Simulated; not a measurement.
Crystal: BaAs2Rh2.

```
CELL_PARAMETERS angstrom
-2.03061 2.03061 6.53015
2.03061 -2.03061 6.53015
2.03061 2.03061 -6.53015
ATOMIC_POSITIONS crystal
Ba 0.00000 0.00000 0.00000
Rh 0.25000 0.75000 0.50000
Rh 0.75000 0.25000 0.50000
As 0.64524 0.64524 0.00000
As 0.35476 0.35476 0.00000
```

The cell is a database's computed one.

* Program: an electronic-structure code
* Task: relaxation of cell and atoms
* Functional: BLYP
* Potentials or basis: built-in PAW
* Cutoff: 420 eV (not typed: the program's choice for these potentials)
* k mesh: 9 × 9 × 9
* Occupations: fermi-dirac, width 0.05 eV
* Spin: no spin polarisation

At the start: volume 21.54 Å³/atom.

Q: How do energy, volume and symmetry change on relaxing?

A: It ends after 5 steps and the volume is 23.18 Å³/atom (+7.6 %); space group I4/mmm (No. 139, to 0.05 Å).

The path:
```csv
step,energy change (eV),largest force (eV/Å),volume (Å³)
1,0.0000,0.7673,107.71
2,-0.1685,0.1093,118.47
3,-0.1803,0.0067,116.27
4,-0.1807,0.0031,115.89
5,-0.1828,0.0035,115.89
```

Final structure:
```xyz
5
Lattice="-2.0929 2.0929 6.6143 2.0929 -2.0929 6.6143 2.0929 2.0929 -6.6143" Properties=species:S:1:pos:R:3 pbc="T T T"
Ba    0.0000    0.0000    0.0000
Rh    2.0929    0.0000    3.3071
Rh    0.0000    2.0929    3.3071
As    0.0000    0.0000    8.5392
As    0.0000    0.0000    4.6893
```

Caveat: the plane-wave basis is chosen anew once the cell has moved, so the energies of steps on either side of that aren't comparable; the PAW data sets come from PBE, with cores solved anew for the run's functional, which leaves a small shift of forces and pressure.

The BLYP cell relaxation behind this (5 atoms in its input) needed 24 s of wall time on 2 threads of AMD EPYC 9R45 (Zen 5), with a peak memory of 0.71 GiB. Command: `dft run input.yaml --threads 2 --pin off --max-ram 5632MiB --backend cpu --events-out ev --progress --plain --runs-dir out`. The host was shared, and the program was a development build.
